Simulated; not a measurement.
# Ti3Nb (I4/mmm): notebook

One crystal, Ti3Nb, is run at these levels: LDA; tasks: single point, equation of state.

Program: an electronic-structure code. These are calculated values, not measurements. Logs are shortened: lines on timing, memory, paths and dates and some standing lists are left out, and cuts for length are marked.

### 1 Starting point

It takes space group I4/mmm (No. 139, tetragonal). Conventional cell: a = 3.955 Å, b = 3.955 Å, c = 8.983 Å, α = 90.00°, β = 90.00°, γ = 90.00°. Nb (site symmetry 4/mmm) is surrounded by 12 Ti at 2.80 to 2.99 Å. Ti (site symmetry 4/mmm) is surrounded by 4 Nb at 2.80 Å and 8 Ti at 2.99 Å. Ti (site symmetry -4m2) is surrounded by 8 Ti at 2.80 to 2.99 Å and 4 Nb at 2.99 Å.

The cell comes from a database or a generator and needn't be the stable form of this composition.

### 2 Single point, LDA, 16.51 Å³/atom (volume scaled by 0.94)

The input, input.yaml:

```yaml
crystal:
  lattice:
    - [-1.9372010806, 1.9372010806, 4.3998227623]
    - [1.9372010806, -1.9372010806, 4.3998227623]
    - [1.9372010806, 1.9372010806, -4.3998227623]
  atoms:
    - { symbol: Nb, position: [0.0, 0.0, 0.0] }
    - { symbol: Ti, position: [0.5, 0.5, 0.0] }
    - { symbol: Ti, position: [0.25, 0.75, 0.5] }
    - { symbol: Ti, position: [0.75, 0.25, 0.5] }
hamiltonian:
  xc: lda
  pseudopotentials: { kind: paw }
kpoints:
  mp_grid: { grid: [9, 9, 9] }
scf:
  occupations: { method: fermi_dirac, width: 0.05 }
output:
  forces: true
  stress: true
  eigenvalues: true
```

Potentials or basis: built-in PAW.

Run with:

```sh
dft run input.yaml --threads 2 --pin off --max-ram 5632MiB --backend cpu --events-out ev --progress --plain --runs-dir out
```

Output:

```text
Warning: RAYON_NUM_THREADS=2 ignored (pool sized by the plan → 2); use --threads N
Engine: dft, aarch64-unknown-linux-gnu
Pseudopotentials: kind: paw
Pseudopotential: Nb, paw, valence charge 13, recommended cutoff 420 eV (normal), Nb.paw
Pseudopotential: Ti, paw, valence charge 12, recommended cutoff 420 eV (normal), Ti.paw
Functional definition: SPW92
  exchange = slater_x
  correlation = pw_c
Crystal: 4 atoms, lattice volume = 66.046 Å³
Basis set: ecut = 420 eV, 1323 PW (Γ)
Bands: 30, of which v1, the nominal top of the filled ones, is band 25 counted from 1 (24 counted from 0)
Symmetry: 16 space group operations
Space group: I4/mmm (ITA 139), of the structure as read, at distance tolerance 4.0e-5 Å
k-points: 75 of 729
Non-local potential: Nb, projectors of the file, l = 0: 3, l = 1: 2, l = 2: 2, l = 3: 1
Non-local potential: Ti, projectors of the file, l = 0: 3, l = 1: 2, l = 2: 3, l = 3: 1
PAW form: soft (Blöchl's): semilocal exchange-correlation on the pseudo side does not see the compensation charge
PAW frozen core: Nb, regenerated for the run's functional, and the local potential with it (the file was generated under x = pbe(κ = 0.804, μ = 0.2195149727645171), c = pbe(β = 0.06672455060314922))
PAW frozen core: Ti, regenerated for the run's functional, and the local potential with it (the file was generated under x = pbe(κ = 0.804, μ = 0.2195149727645171), c = pbe(β = 0.06672455060314922))
PAW one-centre angular grid: Nb, 590 points (default); XC on 64 Gauss nodes
PAW one-centre angular grid: Ti, 590 points (default); XC on 64 Gauss nodes
Initial density: superposition of atomic densities (neutral atoms: chi_scale 0, normalization atom), corrected by the library's trained network
Initial wavefunctions: pseudopotential atomic-orbital guess
Functional: x = slater, c = lda
SCF iter   1: F=—  HF=-11793.217447 eV  |F-HF|=—  |Δ(HF+E_count)|=         —  Δρ=7.63e-3  dr2=2.60e-2  ethr=1.77e-3  ⟨swp⟩=4.1  Hψ=8714  notcnv=0
preconditioner: auto → Kerker (q_TF=auto, 2.596 Å⁻¹)  [metal: Δε(μ)=0.016 eV  Ē_g=2.747 eV  σ=0.050 eV  W_gap=0.08  n_scr=14 (ndim 8)  ℏωp=18.8 eV  f_vac=0.000  D(μ)=6.64/eV (n_scr^D=92)]
SCF iter   2: F=—  HF=-11793.213607 eV  |F-HF|=—  |Δ(HF+E_count)|=   3.84e-3  Δρ=4.00e-3  dr2=6.99e-3  ethr=5.30e-5  ⟨swp⟩=1.9  Hψ=3041  notcnv=0
SCF iter   3: F=—  HF=-11793.212840 eV  |F-HF|=—  |Δ(HF+E_count)|=   7.68e-4  Δρ=5.56e-4  dr2=1.15e-4  ethr=1.43e-5  ⟨swp⟩=2.0  Hψ=2804  notcnv=0
SCF iter   4: F=—  HF=-11793.212838 eV  |F-HF|=—  |Δ(HF+E_count)|=   1.44e-6  Δρ=1.65e-4  dr2=2.05e-5  ethr=2.35e-7  ⟨swp⟩=2.3  Hψ=3157  notcnv=0
SCF iter   5: F=—  HF=-11793.212836 eV  |F-HF|=—  |Δ(HF+E_count)|=   2.12e-6  Δρ=2.80e-5  dr2=5.13e-7  ethr=4.19e-8  ⟨swp⟩=2.0  Hψ=2767  notcnv=0
SCF iter   6: F=-11793.212836 eV  HF=-11793.212836 eV  |F-HF|=2.69e-8  |Δ(HF+E_count)|=   7.86e-8  Δρ=7.38e-6  dr2=4.31e-8  ethr=2.04e-10  ⟨swp⟩=4.9  Hψ=7717  notcnv=0
SCF 1 converged in 6 iterations: F = -11793.212836 eV  dr2 = 4.31e-8
SCF converged after 6 iterations
Free energy (F): -11793.212836 eV
Harris-Foulkes:  -11793.212836 eV  (|F-HF|=2.69e-8)
Internal energy: -11793.158716 eV  (E = F + TS)
E sigma→0 (E₀):  -11793.185776 eV
Entropy (-TS):   -0.054120 eV (-13.530 meV/atom)
Fermi energy:    15.172527 eV
--- Per-component energies (eV) ---
  E_band       = -493.943162
  E_kinetic    = 1218.798415
  E_local      = -3019.791107  (includes V_loc(G=0)·N_el)
  E_nonlocal   = 162.091585
  E_hartree    = 1176.270521
  E_xc         = -466.083383
  E_vxc        = -579.748607  (∫ρ·V_xc dr)
  E_paw        = -5963.244829  (= ΣΔE_a)
  E_vpaw       = -627.838874  (= ΣTr[D̂ρ^β])
  E_aug_tail   = 0.000314  (compensation charges beyond the density's cutoff)
  E_ewald      = -4902.603778
  E_core_change = 1.403545  (= ΣΔE_core)
  E_smearing   = -0.054120  (= −TS)
  E_closure    = 0.000000  (closes the sum)
  Σ components = -11793.212836   (vs F -11793.212836, Δ=0.00e0)
--- Forces (eV/Å), atoms counted from 1 ---
  atom   1  Nb    -0.00000000     0.00000000     0.00000000
  atom   2  Ti     0.00000000    -0.00000000    -0.00000000
  atom   3  Ti    -0.00000000     0.00000000     0.00000000
  atom   4  Ti     0.00000000    -0.00000000     0.00000000
  max |Σ_I F_I| component: 1.73e-18 eV/Å
--- Stress (GPa, compression-positive) ---
       -2.140604       0.000000       0.000000
        0.000000      -2.140604       0.000000
       -0.000000      -0.000000      -1.384000
  P = ⅓ Tr σ = -1.8884 GPa (-18.884 kbar)
--- Band table (eV; the first three rows and the last of 75) ---
  k-point 0: bands = ["-40.7894", "-40.5979", "-40.5843", "-38.8394", "-17.5584", "-17.5584", "-17.5564", "-17.2975", "-17.2975", "-17.1906", "-17.0098", "-17.0098", "-16.9819", "-14.9615", "-14.9615", "-14.9460", "9.0596", "11.9722", "12.4562", "13.0013", "13.2375", "14.4668", "14.4668", "14.9870", "14.9870", "15.1888", "16.4601", "16.4601", "17.0370", "17.1213"]
  k-point 1: bands = ["-40.7776", "-40.6077", "-40.5841", "-38.8413", "-17.5874", "-17.5216", "-17.4900", "-17.3457", "-17.2766", "-17.1594", "-17.0805", "-17.0026", "-16.9867", "-15.0049", "-14.9590", "-14.9489", "9.3789", "12.2290", "12.7285", "13.2046", "13.4441", "14.0624", "14.5866", "14.6829", "15.1781", "15.3677", "16.1463", "16.5149", "16.5609", "17.1293"]
  k-point 2: bands = ["-40.7470", "-40.6322", "-40.5849", "-38.8450", "-17.6380", "-17.4503", "-17.4292", "-17.3145", "-17.3138", "-17.2045", "-17.1173", "-17.0042", "-16.9859", "-15.0650", "-14.9566", "-14.9526", "10.2545", "12.8260", "13.2560", "13.5090", "13.6170", "13.9348", "14.0328", "15.0041", "15.5612", "15.6351", "15.6795", "15.7000", "16.8253", "16.8638"]
  k-point 74: bands = ["-40.7619", "-40.6051", "-40.6018", "-38.8439", "-17.6076", "-17.6063", "-17.3469", "-17.2212", "-17.2169", "-17.1928", "-17.1736", "-17.0306", "-17.0172", "-15.0039", "-14.9697", "-14.9664", "11.1749", "11.3813", "11.8074", "12.3395", "12.9504", "12.9640", "13.7696", "14.3340", "15.3734", "15.5620", "17.5608", "17.6988", "17.8122", "17.8956"]
```

It took 3.7 s on 2 threads of Arm Neoverse V2, shared host; peak memory 0.41 GiB.

What came out:

```yaml
Free_energy: -11793.2128 eV
Pressure: -1.9 GPa
Band_gap_on_the_k_mesh: none (metal or under the smearing width)
```

Caveat: the PAW data sets come from PBE, with cores solved anew for the run's functional, which leaves a small shift of forces and pressure.

### 3 Single point, LDA, 16.86 Å³/atom (volume scaled by 0.96)

input.yaml, as its differences from that of step 2:

```diff
@@ -2,5 +2,5 @@
   lattice:
-    - [-1.9372010806, 1.9372010806, 4.3998227623]
-    - [1.9372010806, -1.9372010806, 4.3998227623]
-    - [1.9372010806, 1.9372010806, -4.3998227623]
+    - [-1.9508437912, 1.9508437912, 4.4308084506]
+    - [1.9508437912, -1.9508437912, 4.4308084506]
+    - [1.9508437912, 1.9508437912, -4.4308084506]
   atoms:
```

Potentials or basis: built-in PAW.

Run with:

```sh
dft run input.yaml --threads 2 --pin off --max-ram 5632MiB --backend cpu --events-out ev --progress --plain --runs-dir out
```

Run time: 3.7 s. Hardware: 2 threads of Arm Neoverse V2, shared host; peak memory 0.42 GiB.

Results (log left out):

| Quantity | Value |
| --- | --- |
| Free energy | -11793.1844 eV |
| Pressure | -4.6 GPa |
| Band gap on the k mesh | none (metal or under the smearing width) |

Caveat: the PAW data sets come from PBE, with cores solved anew for the run's functional, which leaves a small shift of forces and pressure.

### 4 Single point, LDA, 17.21 Å³/atom (volume scaled by 0.98)

input.yaml, as its differences from that of step 3:

```diff
@@ -2,5 +2,5 @@
   lattice:
-    - [-1.9508437912, 1.9508437912, 4.4308084506]
-    - [1.9508437912, -1.9508437912, 4.4308084506]
-    - [1.9508437912, 1.9508437912, -4.4308084506]
+    - [-1.9642983115, 1.9642983115, 4.4613667159]
+    - [1.9642983115, -1.9642983115, 4.4613667159]
+    - [1.9642983115, 1.9642983115, -4.4613667159]
   atoms:
```

Run with:

```sh
dft run input.yaml --threads 2 --pin off --max-ram 5632MiB --backend cpu --events-out ev --progress --plain --runs-dir out
```

It took 4.1 s on 2 threads of Arm Neoverse V2, shared host; peak memory 0.42 GiB.

The run converged. Its results:

* Free energy: -11793.1335 eV
* Pressure: -7.0 GPa
* Band gap on the k mesh: none (metal or under the smearing width)

Caveat: the PAW data sets come from PBE, with cores solved anew for the run's functional, which leaves a small shift of forces and pressure.

### 5 Single point, LDA, 17.57 Å³/atom

input.yaml, as its differences from that of step 4:

```diff
@@ -2,5 +2,5 @@
   lattice:
-    - [-1.9642983115, 1.9642983115, 4.4613667159]
-    - [1.9642983115, -1.9642983115, 4.4613667159]
-    - [1.9642983115, 1.9642983115, -4.4613667159]
+    - [-1.977571, 1.977571, 4.491512]
+    - [1.977571, -1.977571, 4.491512]
+    - [1.977571, 1.977571, -4.491512]
   atoms:
```

Run with:

```sh
dft run input.yaml --threads 2 --pin off --max-ram 5632MiB --backend cpu --events-out ev --progress --plain --runs-dir out
```

Run time: 4.2 s. Hardware: 2 threads of Arm Neoverse V2, shared host; peak memory 0.42 GiB.

Results (log left out):

```yaml
Free_energy: -11793.0623 eV
Pressure: -9.2 GPa
Band_gap_on_the_k_mesh: none (metal or under the smearing width)
```

Caveat: the PAW data sets come from PBE, with cores solved anew for the run's functional, which leaves a small shift of forces and pressure.

### 6 Single point, LDA, 17.92 Å³/atom (volume scaled by 1.02)

input.yaml, as its differences from that of step 5:

```diff
@@ -2,5 +2,5 @@
   lattice:
-    - [-1.977571, 1.977571, 4.491512]
-    - [1.977571, -1.977571, 4.491512]
-    - [1.977571, 1.977571, -4.491512]
+    - [-1.9906678784, 1.9906678784, 4.5212579795]
+    - [1.9906678784, -1.9906678784, 4.5212579795]
+    - [1.9906678784, 1.9906678784, -4.5212579795]
   atoms:
```

Potentials or basis: built-in PAW.

Run with:

```sh
dft run input.yaml --threads 2 --pin off --max-ram 5632MiB --backend cpu --events-out ev --progress --plain --runs-dir out
```

Wall time 4.4 s (2 threads of Arm Neoverse V2, shared host); peak memory 0.42 GiB.

Results (log left out):

| Item | Value |
| --- | --- |
| Free energy | -11792.9727 eV |
| Pressure | -11.2 GPa |
| Band gap on the k mesh | none (metal or under the smearing width) |

Caveat: the PAW data sets come from PBE, with cores solved anew for the run's functional, which leaves a small shift of forces and pressure.

### 7 Single point, LDA, 18.27 Å³/atom (volume scaled by 1.04)

input.yaml, as its differences from that of step 6:

```diff
@@ -2,5 +2,5 @@
   lattice:
-    - [-1.9906678784, 1.9906678784, 4.5212579795]
-    - [1.9906678784, -1.9906678784, 4.5212579795]
-    - [1.9906678784, 1.9906678784, -4.5212579795]
+    - [-2.0035946554, 2.0035946554, 4.5506176202]
+    - [2.0035946554, -2.0035946554, 4.5506176202]
+    - [2.0035946554, 2.0035946554, -4.5506176202]
   atoms:
@@ -21 +21,5 @@
   eigenvalues: true
+  write_density: true
+  write_potential: true
+  elf: true
+  volumetric_format: npy
```

Run with:

```sh
dft run input.yaml --threads 2 --pin off --max-ram 5632MiB --backend cpu --events-out ev --progress --plain --runs-dir out
```

Run time: 6.2 s. Hardware: 2 threads of Arm Neoverse V2, shared host; peak memory 0.43 GiB.

Results (log left out):

* Free energy: -11792.8664 eV
* Pressure: -13.0 GPa
* Band gap on the k mesh: none (metal or under the smearing width)

Caveat: the PAW data sets come from PBE, with cores solved anew for the run's functional, which leaves a small shift of forces and pressure.

### 8 Single point, LDA, 18.62 Å³/atom (volume scaled by 1.06)

input.yaml, as its differences from that of step 7:

```diff
@@ -2,5 +2,5 @@
   lattice:
-    - [-2.0035946554, 2.0035946554, 4.5506176202]
-    - [2.0035946554, -2.0035946554, 4.5506176202]
-    - [2.0035946554, 2.0035946554, -4.5506176202]
+    - [-2.0163567489, 2.0163567489, 4.5796032273]
+    - [2.0163567489, -2.0163567489, 4.5796032273]
+    - [2.0163567489, 2.0163567489, -4.5796032273]
   atoms:
@@ -21,5 +21 @@
   eigenvalues: true
-  write_density: true
-  write_potential: true
-  elf: true
-  volumetric_format: npy
```

Run with:

```sh
dft run input.yaml --threads 2 --pin off --max-ram 5632MiB --backend cpu --events-out ev --progress --plain --runs-dir out
```

Wall time 5.2 s (2 threads of Arm Neoverse V2, shared host); peak memory 0.43 GiB.

The run converged. Its results:

```
Free energy            : -11792.7450 eV
Pressure               : -14.6 GPa
Band gap on the k mesh : none (metal or under the smearing width)
```

Caveat: the PAW data sets come from PBE, with cores solved anew for the run's functional, which leaves a small shift of forces and pressure.

### 9 Equation of state, LDA

Potentials or basis: built-in PAW.

No new run: the results of the series are fitted here.

What came out:

- Equilibrium volume: 16.28 Å³/atom (rough: see the caveat)
- Bulk modulus at fixed shape and positions: 139 GPa (rough)

Energy against volume, from the lowest point:
| volume (Å³/atom) | energy (meV/atom) |
| --- | --- |
| 16.511 | 0.00 |
| 16.863 | 7.12 |
| 17.214 | 19.84 |
| 17.565 | 37.63 |
| 17.917 | 60.03 |
| 18.268 | 86.60 |
| 18.619 | 116.95 |

Caveat: the minimum lies near or beyond the end of the volumes run; the cell was scaled at fixed shape and fractional positions, which overstates the stiffness of a crystal with free parameters, most of all of layers and chains.
